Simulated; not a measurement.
Input deck for the program, then the block of the output on the nuclei.

The start is an entry of the Crystallography Open Database (COD).

```yaml
crystal:
  lattice:
    - [6.4931, -1.94545, 0.0]
    - [6.4931, 1.94545, 0.0]
    - [-2.01263, 0.0, 6.41719]
  atoms:
    - { symbol: Ta, position: [0.6024, 0.6024, 0.2063] }
    - { symbol: Ta, position: [0.3976, 0.3976, 0.7937] }
    - { symbol: Ta, position: [0.311, 0.311, 0.1942] }
    - { symbol: Ta, position: [0.689, 0.689, 0.8058] }
    - { symbol: "N", position: [0.7586, 0.7586, 0.1475] }
    - { symbol: "N", position: [0.2414, 0.2414, 0.8525] }
    - { symbol: "N", position: [0.4458, 0.4458, 0.1372] }
    - { symbol: "N", position: [0.5542, 0.5542, 0.8628] }
    - { symbol: O, position: [0.1347, 0.1347, 0.2109] }
    - { symbol: O, position: [0.8653, 0.8653, 0.7891] }
    - { symbol: O, position: [0.3586, 0.3586, 0.4931] }
    - { symbol: O, position: [0.6414, 0.6414, 0.5069] }
kpoints:
  mp_grid: { grid: [8, 8, 5] }
scf:
  occupations: { method: fermi_dirac, width: 0.02 }
hamiltonian:
  xc: pbe
  pseudopotentials: { kind: paw }
output:
  forces: true
  stress: true
  populations: true
  efg:
    quadrupole_moments_barn: { Ta: 3.17, "N": 0.02044, O: -0.02558 }
    contact_densities: true
  write_density: true
  write_potential: true
  elf: true
  volumetric_format: npy
relax:
  f_tol: 0.02
  max_steps: 60
```

```sh
dft run input.yaml --threads 4 --pin off --max-ram 8192MiB --backend cpu --events-out ev --progress --plain --runs-dir out
```

The run relaxes the ions first, and the block belongs to the relaxed positions.

Of the output, the block on the nuclei alone is shown; the set-up, the SCF iterations, energies, forces and stress are cut. One atom of each set with nearly equal values is shown.

```
--- PAW observables at the nuclei: V_zz in 10²¹ V/m², potentials from the cell's mean, atoms counted from 1 ---
  atom   1  Ta V_zz =    -5.771779   η = 0.3400   by run symmetry: allowed   C_q = -442.4084 MHz
            electrostatic potential = -14488.129875 V   contact ρ = 8154538.962112 e/Å³
  atom   3  Ta V_zz =   +13.722204   η = 0.1567   by run symmetry: allowed   C_q = +1051.8105 MHz
            electrostatic potential = -14488.499211 V   contact ρ = 8154548.054400 e/Å³
  atom   5  N  V_zz =    -0.536249   η = 0.3351   by run symmetry: allowed   C_q = -0.2650 MHz
            electrostatic potential = -519.417518 V   contact ρ = 1414.486963 e/Å³
  atom   7  N  V_zz =    -1.909355   η = 0.8021   by run symmetry: allowed   C_q = -0.9437 MHz
            electrostatic potential = -519.647362 V   contact ρ = 1415.333957 e/Å³
  atom   9  O  V_zz =    -2.756599   η = 0.8434   by run symmetry: allowed   C_q = +1.7050 MHz
            electrostatic potential = -626.796256 V   contact ρ = 2156.636587 e/Å³
  atom  11  O  V_zz =    +1.238365   η = 0.5725   by run symmetry: allowed   C_q = -0.7660 MHz
            electrostatic potential = -627.009969 V   contact ρ = 2157.273517 e/Å³
```

The relaxation (4 steps) took 31 s of wall time (1.9 min of CPU time) and 1.2 GiB at its peak, on 4 threads of Intel Xeon 6975P-C (Granite Rapids) (x86_64; 16 cores open to the job, memory cap 8.0 GiB, no GPU), a shared host with a load of 0.5 a core.

At this cell the principal stresses reach 5 GPa in size with PBE, which can matter for small gradients. Without spin–orbit coupling the gradients at and beside Ta can be off by some per cent, at some sites by more. With these PAW files V_zz is typically within 2 to 3 % of all-electron values, but misses above 10 % occur on Ta.
